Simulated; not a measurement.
## Si vacancy in EuAl2Si2

Level of theory: PBE, collinear spin, scalar-relativistic; plane waves to 420 eV (PAW set soft_2), k-mesh 3×3×3.

The relaxed host crystal (no gap at this level of theory):

```
Eu Al Si
1.0
     4.19481    0.00000    0.00000
    -2.09740    3.63281    0.00000
     0.00000    0.00000    7.01324
Eu Al Si
1 2 2
Direct
  0.00000 0.00000 0.00000
  0.33333 0.66667 0.63378
  0.66667 0.33333 0.36622
  0.33333 0.66667 0.26512
  0.66667 0.33333 0.73488
```

Supercell of 20 atoms, rows of the matrix [[0,0,-1],[2,0,0],[-2,-2,0]] times the cell vectors; Si vacancy at (0.333, 0.667, 0.265) in fractions of the cell above. Atoms are relaxed at the host's cell, from a start shaken by 0.03 Å near the defect. The cell loses 1 of its 8 Si, so this is a heavily defective crystal.

Problem. How does the lattice relax around the defect?

Solution. Distances from the empty Si site (Å), by shell of the perfect crystal:

```csv
shell,perfect crystal,"relaxed, charge 0"
3 Al,2.52,2.48
1 Al,2.59,2.43
3 Eu,3.05,3.04
```

```tsv
charge	moment of the cell (μB)	gap of the cell on the mesh (eV)
0	27.69	0.00
```

At charge 0 the unpaired electrons sit on atoms with moments (μB): 4 Eu of 6.70.

Formation energy of the neutral defect: 1.76 eV, taking atoms from and to the elements' standard states (no corrections for gases), so it belongs to those chemical potentials alone.

Relaxed cell at charge 0:

```
EuAl2Si2 V_Si charge 0
1.0
     0.0000    0.0000   -7.0132
     8.3896    0.0000    0.0000
    -4.1948   -7.2656    0.0000
Eu Al Si
4 8 7
Direct
  0.9962 0.5001 0.0002
  0.9963 0.0005 0.9999
  0.0005 0.5005 0.4998
  0.9962 0.0002 0.5003
  0.3880 0.8341 0.1666
  0.3651 0.3329 0.1652
  0.3651 0.8350 0.6673
  0.3652 0.3330 0.6675
  0.6355 0.1615 0.3308
  0.6359 0.6700 0.3299
  0.6304 0.1668 0.8333
  0.6356 0.6704 0.8394
  0.7314 0.3323 0.1642
  0.7314 0.8359 0.6679
  0.7313 0.3325 0.6680
  0.2681 0.1622 0.3309
  0.2687 0.6696 0.3308
  0.2600 0.1670 0.8333
  0.2683 0.6695 0.8384
```

Caveats: 4f shell without a U, which puts 4f levels too near the Fermi level; open f or d shells may hold a state above the lowest; small supercell, so energies and levels can be off by tenths of an eV; one random start near the defect, so other minima are possible.

Wall time of the runs, where recorded: PBE cell relaxation (5 atoms), 14 s; PBE single point (20 atoms), 15 s; PBE relaxation (19 atoms), 2.2 min. They ran on 8 threads of Arm Neoverse V2. Launch command: `dft run input.yaml --threads 8 --pin off --max-ram 14336MiB --backend cpu --events-out ev --progress --plain --runs-dir out`. This isn't a like-for-like benchmark. The machines were shared, so the times are rough. The program was a development build.
